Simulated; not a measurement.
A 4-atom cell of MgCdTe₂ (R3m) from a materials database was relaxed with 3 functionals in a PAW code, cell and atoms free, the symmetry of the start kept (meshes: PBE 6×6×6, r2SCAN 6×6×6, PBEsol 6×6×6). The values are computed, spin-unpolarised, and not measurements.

The PBEsol result:
```cif
data_structure
_symmetry_space_group_name_H-M 'R3m:H'
_symmetry_Int_Tables_number 160
_cell_length_a 4.5766
_cell_length_b 4.5766
_cell_length_c 22.3332
_cell_angle_alpha 90.000
_cell_angle_beta 90.000
_cell_angle_gamma 120.000
_cell_volume 405.11
loop_
_atom_site_label
_atom_site_type_symbol
_atom_site_symmetry_multiplicity
_atom_site_Wyckoff_symbol
_atom_site_fract_x
_atom_site_fract_y
_atom_site_fract_z
_atom_site_occupancy
Mg1 Mg 3 a 0.33333 0.66667 0.16587 1
Cd1 Cd 3 a 0.00000 0.00000 0.00040 1
Te1 Te 3 a 0.00000 0.00000 0.12621 1
Te2 Te 3 a 0.33333 0.66667 0.29085 1
```

It is trigonal, R3m (No. 160); a = 4.577 Å, c = 22.333 Å in the conventional setting, 33.76 Å³ an atom. Mg is surrounded by 4 Te at 2.79 Å; Cd is surrounded by 4 Te at 2.81 Å; Te is surrounded by 3 Mg at 2.79 Å and 1 Cd at 2.81 Å; Te is surrounded by 1 Mg at 2.79 Å and 3 Cd at 2.81 Å.

(1) Order the functionals by the relaxed volume, smallest first.
A. PBE
B. PBEsol
C. r2SCAN

(2) What lattice does PBE give?

(3) How does the cell change with r2SCAN?

(4) Held at the r2SCAN cell, what mean stress does PBE find, and does its sign point to its own minimum?

Answers

(1) B (33.76 Å³/atom), C (34.51 Å³/atom), A (35.35 Å³/atom).

(2) a = 4.647 Å, c = 22.681 Å; the volume differs by +4.7 % from PBEsol's. Around Mg lie 4 Te at 2.82–2.83 Å; around Cd lie 4 Te at 2.86 Å; around Te lie 3 Mg at 2.83 Å and 1 Cd at 2.86 Å (further sites aren't listed).

(3) a = 4.610 Å, c = 22.501 Å; the volume differs by +2.2 % from PBEsol's. Mg has 4 Te at 2.80 Å; Cd has 4 Te at 2.84 Å; Te has 3 Mg at 2.80 Å and 1 Cd at 2.84 Å (further sites aren't listed).

(4) Yes. PBE +0.87 GPa, and its relaxed volume is +2.4 % from r2SCAN's. Compression counts positive, so a positive stress asks for a larger cell.

Wall times with 4 atoms in the input: PBE band structure, 7.5 s; PBEsol relaxation, 17 s; r2SCAN relaxation, 32 s; PBE relaxation, 36 s. They ran on 2 threads of Intel Xeon 6975P-C (Granite Rapids) or Intel Xeon Platinum 8259CL (Skylake/Cascade Lake). Launch command: `dft run input.yaml --threads 2 --pin off --max-ram 2211MiB --backend cpu --events-out ev --progress --plain --runs-dir out`. Each time covers all that its run computed. The hosts were shared with other jobs. The program was a development build.
